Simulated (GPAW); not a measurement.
# GaAs (F-43m) in GPAW: further runs

One crystal, GaAs, is run at these levels: optB88-vdW, PBE, WC, HSEsol; tasks: band structure, equation of state.

All numbers are computed with GPAW 26.7.0; they aren't measurements. Logs are shortened: lines on timing, memory, paths and dates and some standing lists are left out, and cuts for length are marked. The log counts tension as positive stress, the text compression.

**Measured values to compare with.**

From “Evidence of valence band perturbations in GaAsN/GaAs(001): A combined variable-angle spectroscopic ellipsometry and modulated photoreflectance investigation”, 2008, arxiv:0805.2212, for a bulk crystal of GaAs at 300 K: band gap 1.418 ± 0.005 eV (direct).

The results are compared with them further down.

## (1) The structure

The structure is cubic, space group F-43m (No. 216). Conventional cell: a = 5.654 Å, b = 5.654 Å, c = 5.654 Å, α = 90.00°, β = 90.00°, γ = 90.00°. Around As (site symmetry -43m) lie 4 Ga at 2.45 Å. Ga (site symmetry -43m) has 4 As at 2.45 Å as nearest neighbours.

## (2) Band structure, optB88-vdW, spin-orbit coupling, no magnetisation

Contents of run.py:

```python
import numpy as np
from ase.dft.bandgap import bandgap
from ase.io import read, write
from gpaw import GPAW, PW
from gpaw.spinorbit import soc_eigenstates

atoms = read('GaAs.cif')

calc = GPAW(mode=PW(600),
            xc={'name': 'optB88-vdW', 'backend': 'libvdwxc'},
            kpts={'size': (8, 8, 8), 'gamma': True},
            occupations={'name': 'fermi-dirac', 'width': 0.05},
            nbands=11,
            convergence={'density': 1e-05, 'energy': 1e-05},
            maxiter=150,
            legacy_gpaw=True,
            txt='gpaw.txt')
atoms.calc = calc
energy = atoms.get_potential_energy()
forces = atoms.get_forces()
calc.write('gs.gpw')
write('result.traj', atoms)
print(f'Energy: {energy:.6f} eV')
print('Forces (eV/A):')
print(forces.round(4))
print('Fermi level:', round(calc.get_fermi_level(), 4), 'eV')
print(f'Gap: {bandgap(calc)[0]:.4f} eV, direct: {bandgap(calc, direct=True)[0]:.4f} eV')

path = atoms.cell.bandpath('GXWKGLUWLK,UX', npoints=80, eps=1e-4)
bs_calc = calc.fixed_density(kpts=path, symmetry='off', nbands=21,
                             convergence={'bands': 'CBM+6.0', 'eigenstates': 1e-6}, txt='bands.txt')
bs = bs_calc.band_structure()
bs.write('bs.json')
print(f'Gap on the path: {bandgap(bs_calc)[0]:.4f} eV')

soc = soc_eigenstates(bs_calc, theta=0, phi=0)
np.savetxt('soc_bands.dat', soc.eigenvalues(), fmt='%.4f')
mesh = soc_eigenstates('gs.gpw', theta=0, phi=0)
np.savetxt('soc_mesh.dat', mesh.eigenvalues(), fmt='%.4f')
print('Fermi level with spin-orbit coupling:', round(mesh.fermi_level, 4), 'eV')
```

Contents of GaAs.cif:

```cif
data_GaAs
_cell_length_a 3.99776961
_cell_length_b 3.99776961
_cell_length_c 3.99776961
_cell_angle_alpha 60.00000000
_cell_angle_beta 60.00000000
_cell_angle_gamma 60.00000000
_space_group_name_H-M_alt 'P1'
_space_group_name_Hall 'P 1'
_space_group_IT_number 1
loop_
_space_group_symop_operation_xyz
'x,y,z'
loop_
_atom_site_label
_atom_site_type_symbol
_atom_site_symmetry_multiplicity
_atom_site_Wyckoff_symbol
_atom_site_fract_x
_atom_site_fract_y
_atom_site_fract_z
_atom_site_occupancy
As1 As 1 a 0.7500000000 0.7500000000 0.7500000000 1
Ga1 Ga 1 a 0.0000000000 0.0000000000 0.0000000000 1
```

Potentials or basis: GPAW PAW data sets (gpaw-data 1.2.1), pw.

Run with:

```bash
$ OMP_NUM_THREADS=1 python run.py
```

gpaw.txt:

```text
___ ___ ___ _ _ _
 |   |   |_  | | | |
 | | | | | . | | | |
 |__ |  _|___|_____|  26.7.0
 |___|_|

Input parameters:
  convergence: {density: 1e-05,
                energy: 1e-05}
  kpts: {gamma: True,
         size: (8, 8, 8)}
  maxiter: 150
  mode: {ecut: 600.0,
         name: pw}
  nbands: 11
  occupations: {name: fermi-dirac,
                width: 0.05}
  xc: {backend: libvdwxc,
       name: optB88-vdW}

System changes: positions, numbers, cell, pbc, initial_charges, initial_magmoms

Initialize ...

species:
  As:
    name:    Arsenic
    Z:       33.0
    valence: 5
    core:    28
    charge:  0.0  # [|e|]
    compensation charges:
      type: gauss
      rc: 0.33  # [Å]
      lmax: 2
    cutoffs:
      filter: 1.87  # [Å]
      core: 2.96  # [Å]
    projectors
    | kind |    occ | energy [eV] | rcut [Å] |
    |------|--------|-------------|----------|
    |   4s |  2.000 |     -14.487 |    1.058 |
    |   4p |  3.000 |      -5.196 |    1.058 |
    |    s |        |      12.725 |    1.058 |
    |    p |        |      22.016 |    1.058 |
    |    d |        |       0.000 |    1.058 |

    Using partial waves for As as LCAO basis

  Ga:
    name:    Gallium
    Z:       31.0
    valence: 3
    core:    28
    charge:  0.0  # [|e|]
    compensation charges:
      type: gauss
      rc: 0.37  # [Å]
      lmax: 2
    cutoffs:
      filter: 2.06  # [Å]
      core: 4.17  # [Å]
    projectors
    | kind |    occ | energy [eV] | rcut [Å] |
    |------|--------|-------------|----------|
    |   4s |  2.000 |      -8.945 |    1.164 |
    |   4p |  1.000 |      -2.580 |    1.164 |
    |    s |        |      18.266 |    1.164 |
    |    p |        |      24.631 |    1.164 |
    |    d |        |       0.000 |    1.164 |

    Using partial waves for Ga as LCAO basis

Reference energy: -114387.645129  # eV

Spin-paired calculation

Convergence criteria:
 Maximum [total energy] change in last 3 cyles: 1e-05 eV / valence electron
 Maximum integral of absolute [dens]ity change: 1e-05 electrons / valence electron
 Maximum integral of absolute [eigenst]ate change: 4e-08 eV^2 / valence electron
 Maximum number of scf [iter]ations: 150
 (Square brackets indicate name in SCF output, whereas a 'c' in
 the SCF output indicates the quantity has converged.)

Symmetries present (total): 24

  ( 1  0  0)  ( 1  0  0)  ( 1  0 -1)  ( 1  0 -1)  ( 1 -1  0)  ( 1 -1  0)
  ( 0  1  0)  ( 0  0  1)  ( 0  1 -1)  ( 0  0 -1)  ( 0 -1  1)  ( 0 -1  0)
  ( 0  0  1)  ( 0  1  0)  ( 0  0 -1)  ( 0  1 -1)  ( 0 -1  0)  ( 0 -1  1)

  ( 0  1  0)  ( 0  1  0)  ( 0  1 -1)  ( 0  1 -1)  ( 0  0  1)  ( 0  0  1)
  ( 1  0  0)  ( 0  0  1)  ( 1  0 -1)  ( 0  0 -1)  ( 1  0  0)  ( 0  1  0)
  ( 0  0  1)  ( 1  0  0)  ( 0  0 -1)  ( 1  0 -1)  ( 0  1  0)  ( 1  0  0)

  ( 0  0 -1)  ( 0  0 -1)  ( 0 -1  1)  ( 0 -1  1)  ( 0 -1  0)  ( 0 -1  0)
  ( 1  0 -1)  ( 0  1 -1)  ( 1 -1  0)  ( 0 -1  0)  ( 1 -1  0)  ( 0 -1  1)
  ( 0  1 -1)  ( 1  0 -1)  ( 0 -1  0)  ( 1 -1  0)  ( 0 -1  1)  ( 1 -1  0)

  (-1  1  0)  (-1  1  0)  (-1  0  1)  (-1  0  1)  (-1  0  0)  (-1  0  0)
  (-1  0  1)  (-1  0  0)  (-1  1  0)  (-1  0  0)  (-1  1  0)  (-1  0  1)
  (-1  0  0)  (-1  0  1)  (-1  0  0)  (-1  1  0)  (-1  0  1)  (-1  1  0)

512 k-points: 8 x 8 x 8 Monkhorst-Pack grid + [1/16,1/16,1/16]
29 k-points in the irreducible part of the Brillouin zone
       k-points in crystal coordinates                weights
   0:     0.00000000    0.00000000    0.00000000          1/512
   1:     0.12500000    0.12500000    0.00000000          6/512
   2:     0.12500000    0.12500000    0.12500000          8/512
   3:     0.25000000    0.12500000    0.12500000         12/512
   4:     0.25000000    0.25000000    0.00000000          6/512
   5:     0.25000000    0.25000000    0.12500000         24/512
   6:     0.25000000    0.25000000    0.25000000          8/512
   7:     0.37500000    0.25000000   -0.37500000         24/512
   8:     0.37500000    0.25000000    0.12500000         24/512
   9:     0.37500000    0.25000000    0.25000000         24/512
          ...
  28:     0.50000000    0.50000000    0.50000000          4/512

Wave functions: Plane wave expansion
  Cutoff energy: 600.000 eV
  Number of coefficients (min, max): 1459, 1540
  Pulay-stress correction: 0.000000 eV/Ang^3 (de/decut=0.000000)
  Using FFTW library
  ScaLapack parameters: grid=1x1, blocksize=None
  Wavefunction extrapolation:
    Improved wavefunction reuse through dual PAW basis

Occupation numbers: Fermi-Dirac:
  width: 0.0500  # eV

Eigensolver
   Davidson(niter=2)

Densities:
  Coarse grid: 24*24*24 grid
  Fine grid: 48*48*48 grid
  Total Charge: 0.000000

Density mixing:
  Method: separate
  Backend: msr1
  Linear mixing parameter: 0.05
  old densities: 10
  Width of damping distribution: 1.1
  Damping of long wavelength oscillations: 20

Hamiltonian:
  XC and Coulomb potentials evaluated on a 48*48*48 grid
  Using the optB88 Exchange-Correlation functional
  External potential:
    NoExternalPotential

XC parameters: optB88 with libvdwxc
  Mode: serial
  Semilocal: GGA_X_OPTB88_VDW+LDA_C_PW with 2 nearest neighbor stencil
  Corresponding non-local functional: vdW-DF
  Local blocksize: 48 x 48 x 48
  PAW datasets: PBE

Number of atoms: 2
Number of atomic orbitals: 8
Number of bands in calculation: 11
Number of valence electrons: 8
Bands to converge: occupied

... initialized

Initializing position-dependent things.

Density initialized from atomic densities
Creating initial wave functions:
  8 bands from LCAO basis set
  3 bands from random numbers

                         As

       Ga

Atomic positions and initial magnetic moments

Positions:
   0 As     5.996654    3.462170    2.448124    ( 0.0000,  0.0000,  0.0000)
   1 Ga     0.000000    0.000000    0.000000    ( 0.0000,  0.0000,  0.0000)

Unit cell:
           periodic     x           y           z      points  spacing
  1. axis:    yes    3.997770    0.000000    0.000000    24     0.1360
  2. axis:    yes    1.998885    3.462170    0.000000    24     0.1360
  3. axis:    yes    1.998885    1.154057    3.264165    24     0.1360

  Lengths:   3.997770   3.997770   3.997770
  Angles:   60.000000  60.000000  60.000000

Effective grid spacing dv^(1/3) = 0.1484

iter:   1   -52.129490
iter:   2   -52.107649   -2.77  -0.85
iter:   3   -52.011720   -2.03  -0.88
iter:   4   -52.008014   -3.91  -1.61
iter:   5   -52.007847   -4.22  -1.95
iter:   6   -52.007758   -5.33  -2.52
iter:   7   -52.007757   -6.05  -3.12
iter:   8   -52.007757c  -7.14  -3.59
iter:   9   -52.007757c  -8.29c -4.33
iter:  10   -52.007757c  -9.29c -4.92
iter:  11   -52.007757c -10.31c -5.25c

Converged after 11 iterations.

Dipole moment: (4.814856, 2.779859, 1.965657) |e|*Ang

Energy contributions relative to reference atoms: (reference = -114387.645129)

Kinetic:        +31.584485
Potential:      -28.093948
External:        +0.000000
XC:             -55.481595
Entropy (-ST):   -0.000026
Local:           -0.016686
SIC:             +0.000000
--------------------------
Free energy:    -52.007771
Extrapolated:   -52.007757

Non-local optB88 correlation energy: 1.346118
Semilocal GGA_X_OPTB88_VDW+LDA_C_PW energy: -117.567665
(Not including atomic contributions)
Showing only first 2 kpts
 Kpt  Band  Eigenvalues  Occupancy
  0     2      4.82102    1.99333
  0     3      4.82102    1.99333
  0     4      5.33240    0.02137
  0     5      8.59964    0.00000

  1     2      4.16991    2.00000
  1     3      4.16991    2.00000
  1     4      7.17308    0.00000
  1     5      7.96593    0.00000

Fermi level: 5.10598

Gap: 0.511 eV
Transition (v -> c):
  (s=0, k=0, n=3, [0.00, 0.00, 0.00]) -> (s=0, k=0, n=4, [0.00, 0.00, 0.00])
No difference between direct/indirect transitions

Forces in eV/Ang:
  0 As   -0.00000    0.00000   -0.00000
  1 Ga    0.00000   -0.00000    0.00000

Writing to gs.gpw (mode='')
```

It took 31 s on 1 thread of Arm Neoverse V1, shared host; peak memory 0.29 GiB.

Results:

```yaml
Free_energy: -52.0078 eV
Band_gap_on_the_k_mesh: 0.39 eV, direct
Band_gap_along_the_path: 0.39 eV, direct
```

Levels at the corners of the path, in eV from the valence-band top:
```tsv
point	band 6	band 7	band 8	band 9	band 10	band 11
Γ	0.00	0.00	0.00	0.39	0.39	3.53
X	-2.81	-2.72	-2.72	1.37	1.37	1.56
W	-3.58	-3.44	-3.40	4.39	4.59	4.63
K	-3.92	-2.35	-2.35	1.87	1.87	4.51
Γ	0.00	0.00	0.00	0.39	0.39	3.53
L	-1.36	-1.14	-1.14	0.89	0.89	4.51
U	-3.92	-2.35	-2.35	1.87	1.87	4.51
W	-3.58	-3.44	-3.40	4.39	4.59	4.63
L	-1.36	-1.14	-1.14	0.89	0.89	4.51
K	-3.92	-2.35	-2.35	1.87	1.87	4.51
U	-3.92	-2.35	-2.35	1.87	1.87	4.51
X	-2.81	-2.72	-2.72	1.37	1.37	1.56
```

Caveat: spin-orbit coupling was added after a scalar SCF, so levels and gaps hold it while energy, forces, pressure and moments don't; this program's spin-orbit splittings come out too wide for heavy elements; the PAW data sets were made with another functional, which shifts forces and pressure a little.

## (3) Band structure, PBE

Contents of run.py:

```python
from ase import Atoms
from ase.dft.bandgap import bandgap
from ase.io import write
from gpaw import GPAW

atoms = Atoms(['As', 'Ga'],
              cell=[[0.0, 2.82685, 2.82685],
                    [2.82685, 0.0, 2.82685],
                    [2.82685, 2.82685, 0.0]],
              scaled_positions=[[0.75, 0.75, 0.75],
                                [0.0, 0.0, 0.0]],
              pbc=True)

calc = GPAW(mode='lcao',
            h=0.16,
            basis='sz(dzp)',
            xc='PBE',
            kpts={'size': (8, 8, 8), 'gamma': True},
            occupations={'name': 'fermi-dirac', 'width': 0.05},
            convergence={'density': 1e-05, 'energy': 1e-05},
            maxiter=150,
            txt='gpaw.txt')
atoms.calc = calc
energy = atoms.get_potential_energy()
forces = atoms.get_forces()
calc.write('gs.gpw')
write('result.traj', atoms)
print(f'Energy: {energy:.6f} eV')
print('Forces (eV/A):')
print(forces.round(4))
print('Fermi level:', round(calc.get_fermi_level(), 4), 'eV')
print(f'Gap: {bandgap(calc)[0]:.4f} eV, direct: {bandgap(calc, direct=True)[0]:.4f} eV')

path = atoms.cell.bandpath('GXWKGLUWLK,UX', npoints=80, eps=1e-4)
bs_calc = calc.fixed_density(kpts=path, symmetry='off', txt='bands.txt')
bs = bs_calc.band_structure()
bs.write('bs.json')
print(f'Gap on the path: {bandgap(bs_calc)[0]:.4f} eV')
```

Potentials or basis: GPAW PAW data sets (gpaw-data 1.2.1), lcao:sz(dzp).

Run with:

```bash
$ OMP_NUM_THREADS=1 python run.py
```

Wall time 20 s (1 thread of Arm Neoverse V1, shared host); peak memory 0.16 GiB.

The run converged, but some of its settings lie outside the range that counts as converged, so its numbers aren't taken as properties of the crystal.

What came out:

```
Free energy             : -7.5102 eV
Band gap on the k mesh  : 0.50 eV, direct
Band gap along the path : 0.50 eV, direct
```

Caveat: the real-space grid adds noise to forces; the basis of atomic orbitals isn't converged, which shifts pressures, moduli and gaps.

## (4) Band structure, WC, spin-orbit coupling, no magnetisation

Contents of run.py:

```python
import numpy as np
from ase import Atoms
from ase.dft.bandgap import bandgap
from ase.io import write
from ase.units import GPa
from gpaw import GPAW, PW, setup_paths
from gpaw.spinorbit import soc_eigenstates

setup_paths.insert(0, '.')

atoms = Atoms(['As', 'Ga'],
              cell=[[0.0, 2.82685, 2.82685],
                    [2.82685, 0.0, 2.82685],
                    [2.82685, 2.82685, 0.0]],
              scaled_positions=[[0.75, 0.75, 0.75],
                                [0.0, 0.0, 0.0]],
              pbc=True)

calc = GPAW(mode=PW(600),
            xc='WC',
            kpts={'size': (8, 8, 8), 'gamma': True},
            occupations={'name': 'fermi-dirac', 'width': 0.05},
            nbands=11,
            convergence={'density': 1e-05, 'energy': 1e-05},
            maxiter=150,
            txt='gpaw.txt')
atoms.calc = calc
energy = atoms.get_potential_energy()
forces = atoms.get_forces()
stress = atoms.get_stress()
calc.write('gs.gpw')
write('result.traj', atoms)
print(f'Energy: {energy:.6f} eV')
print('Forces (eV/A):')
print(forces.round(4))
print('Stress (GPa):', (stress / GPa).round(3))
print('Fermi level:', round(calc.get_fermi_level(), 4), 'eV')
print(f'Gap: {bandgap(calc)[0]:.4f} eV, direct: {bandgap(calc, direct=True)[0]:.4f} eV')

path = atoms.cell.bandpath('GXWKGLUWLK,UX', npoints=60, eps=1e-4)
bs_calc = calc.fixed_density(kpts=path, symmetry='off', nbands=21,
                             convergence={'bands': 'CBM+6.0', 'eigenstates': 1e-6}, txt='bands.txt')
bs = bs_calc.band_structure()
bs.write('bs.json')
print(f'Gap on the path: {bandgap(bs_calc)[0]:.4f} eV')

soc = soc_eigenstates(bs_calc, theta=0, phi=0)
np.savetxt('soc_bands.dat', soc.eigenvalues(), fmt='%.4f')
mesh = soc_eigenstates('gs.gpw', theta=0, phi=0)
np.savetxt('soc_mesh.dat', mesh.eigenvalues(), fmt='%.4f')
print('Fermi level with spin-orbit coupling:', round(mesh.fermi_level, 4), 'eV')
```

Potentials or basis: PAW data sets generated in the run's folder for this functional, pw.

Run with:

```bash
$ gpaw-setup -f WC As Ga
$ OMP_NUM_THREADS=1 python run.py
```

Run time: 27 s. Hardware: 1 thread of Arm Neoverse V1, shared host; peak memory 0.24 GiB.

Results (log left out):

```yaml
Free_energy: -8.9713 eV
Pressure: 1.3 GPa
Band_gap_on_the_k_mesh: 0.34 eV, direct
Band_gap_along_the_path: 0.34 eV, direct
```

Levels at the corners of the path, in eV from the valence-band top:
```tsv
point	band 6	band 7	band 8	band 9	band 10	band 11
Γ	0.00	0.00	0.00	0.34	0.34	3.49
X	-2.84	-2.75	-2.75	1.23	1.23	1.47
W	-3.64	-3.50	-3.46	4.37	4.52	4.58
K	-3.99	-2.38	-2.38	1.76	1.76	4.45
Γ	0.00	0.00	0.00	0.34	0.34	3.49
L	-1.37	-1.15	-1.15	0.82	0.82	4.46
U	-3.99	-2.38	-2.38	1.76	1.76	4.45
W	-3.64	-3.50	-3.46	4.37	4.52	4.58
L	-1.37	-1.15	-1.15	0.82	0.82	4.46
K	-3.99	-2.38	-2.38	1.76	1.76	4.45
U	-3.99	-2.38	-2.38	1.76	1.76	4.45
X	-2.84	-2.75	-2.75	1.23	1.23	1.47
```

Caveat: spin-orbit coupling was added after a scalar SCF, so levels and gaps hold it while energy, forces, pressure and moments don't; this program's spin-orbit splittings come out too wide for heavy elements.

(Part 1 of 2 ends here.)
